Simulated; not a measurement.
## Debugging a calculation of MoP₂

Intended: MoP₂, PBE, plane waves and PAW. The input:

```yaml
crystal:
  lattice:
    - [1.5816962839, -5.5984783355, 0.0]
    - [1.5816962839, 5.5984783355, 0.0]
    - [0.0, 0.0, 4.99442287]
  atoms:
    - { symbol: Mo, position: [0.90647496, 0.09352504, 0.49906604] }
    - { symbol: Mo, position: [0.09352504, 0.90647496, 0.99906604] }
    - { symbol: P, position: [0.5691203, 0.4308797, 0.38022744] }
    - { symbol: P, position: [0.4308797, 0.5691203, 0.88022744] }
    - { symbol: P, position: [0.29964667, 0.70035333, 0.19570753] }
    - { symbol: P, position: [0.70035333, 0.29964667, 0.69570753] }
basis:
  ecutwfc: 90
kpoints:
  mp_grid: { grid: [12, 12, 8] }
hamiltonian:
  xc: pbe
scf:
  occupations: { method: gaussian, width: 0.1 }
  max_iter: 50
output:
  forces: true
  stress: true
  eigenvalues: true
```

Command:

```bash
dft run input.yaml --threads 1 --pin off --max-ram 2560MiB --backend cpu --events-out ev --progress --plain --runs-dir out
```

Output, shortened (HF is the Harris–Foulkes energy, dr2 the density residual in eV):

```text
Warning: basis.ecutwfc = 90 eV is below the records' recommended 420 eV, and the density's cutoff is lower with it unless basis.ecutrho_ratio is high enough to keep the records' density cutoff: compare with a run at a higher cutoff
Pseudopotential: Mo, paw, valence charge 14, recommended cutoff 420 eV (normal)
Pseudopotential: P, paw, valence charge 5, recommended cutoff 420 eV (normal)
Crystal: 6 atoms, lattice volume = 88.452 Å³
Basis set: ecut = 90 eV, 181 PW (Γ), exchange–correlation on 40×40×32 points (8 copies of the dense FFT grid, shifted against one another)
Bands: 30, of which v1, the nominal top of the filled ones, is band 24 counted from 1 (23 counted from 0)
Symmetry: 4 space group operations
Space group: Cmc21 (ITA 36), of the structure as read, at distance tolerance 4.5e-5 Å
k-points: 215 of 1152 (time reversal used)
Initial density: superposition of atomic densities, corrected by the library's trained network
SCF iter   1: HF=-12770.971396 eV  Δρ=3.65e-1  dr2=1.36e2
SCF iter   2: HF=-12723.360330 eV  Δρ=2.29e-1  dr2=4.92e1
SCF iter   3: HF=-12695.897147 eV  Δρ=4.32e-2  dr2=1.98e0
SCF iter   4: HF=-12695.517211 eV  Δρ=8.96e-3  dr2=1.11e-1
   ...
SCF iter   8: HF=-12695.461883 eV  Δρ=5.00e-5  dr2=2.17e-6
SCF iter   9: HF=-12695.461883 eV  Δρ=2.84e-5  dr2=7.24e-7
SCF iter  10: F=-12695.461883 eV  HF=-12695.461883 eV  Δρ=1.15e-6  dr2=1.27e-9
SCF 1 converged in 10 iterations: F = -12695.461883 eV  dr2 = 1.27e-9
SCF converged after 10 iterations
Free energy (F): -12695.461883 eV
E sigma→0 (E₀):  -12695.459314 eV
Entropy (-TS):   -0.005138 eV (-0.856 meV/atom)
Fermi energy:    16.682801 eV
--- Forces (eV/Å), atoms counted from 1 ---
  atom   1  Mo     0.00000000    -0.15364630    -0.06264122
  atom   2  Mo     0.00000000     0.15364630    -0.06264122
  atom   3  P      0.00000000    -1.74655554     1.50528629
  atom   4  P      0.00000000     1.74655554     1.50528629
  atom   5  P      0.00000000    -0.43547054    -1.44337311
  atom   6  P      0.00000000     0.43547054    -1.44337311
--- Stress (GPa, compression-positive) ---
       17.797638       0.000000       0.000000
        0.000000       2.407114       0.000000
        0.000000       0.000000       5.739392
  P = ⅓ Tr σ = 8.6480 GPa (86.480 kbar)
```

Task: The run finished without an error. What is wrong all the same?

Result: The fault is a cutoff far under the potentials' need. The plane waves can't represent the pseudo-wavefunctions. The cure is the recommended cutoff.

Mended input, as a difference (which also takes the iteration limit of the reference run):

```diff
 basis:
-  ecutwfc: 90
+  ecutwfc: 420
 scf:
-  max_iter: 50
```

With the mended input the run converges and gives a pressure of 1.33 GPa, a largest force of 0.320 eV/Å, no gap. The faulty run's energy lay 40.43 eV per atom higher.

The mended run took 51 s on 1 thread of Intel(R) Xeon(R) Processor @ 2.70GHz (shared host), peak memory 0.68 GiB.